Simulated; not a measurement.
The system is LaBi.

```xyz
2
Lattice="0.0000 3.2825 3.2825 3.2825 0.0000 3.2825 3.2825 3.2825 0.0000" Properties=species:S:1:pos:R:3 pbc="T T T"
Bi    3.2825    3.2825    3.2825
La    0.0000    0.0000    0.0000
```

Base run:

- Program: an electronic-structure code
- Functional: PBEsol
- Potentials or basis: all-electron LAPW, scalar-relativistic
- Cutoff: 164 eV (chosen from the basis error)
- Basis error allowed: 0.001 eV/atom
- k mesh: 7 × 7 × 7
- Occupations: fermi-dirac, width 0.05 eV
- Spin: no spin polarisation

Its results: pressure -0.1 GPa.

**Question.** The run is repeated on the same cell with these changes: functional from PBEsol to LDA. What comes out?

**Answer.** Pressure -1.5 GPa.

LDA binds more tightly than PBEsol, so the same cell stands under less pressure.

Of two timed runs behind this (inputs of 2 atoms), the shorter needed 3.3 s of wall time and the longer 9 s, on 2 threads of Arm Neoverse V2 or Intel Xeon Platinum 8259CL (Skylake/Cascade Lake). The hosts were shared, and the program was a development build.
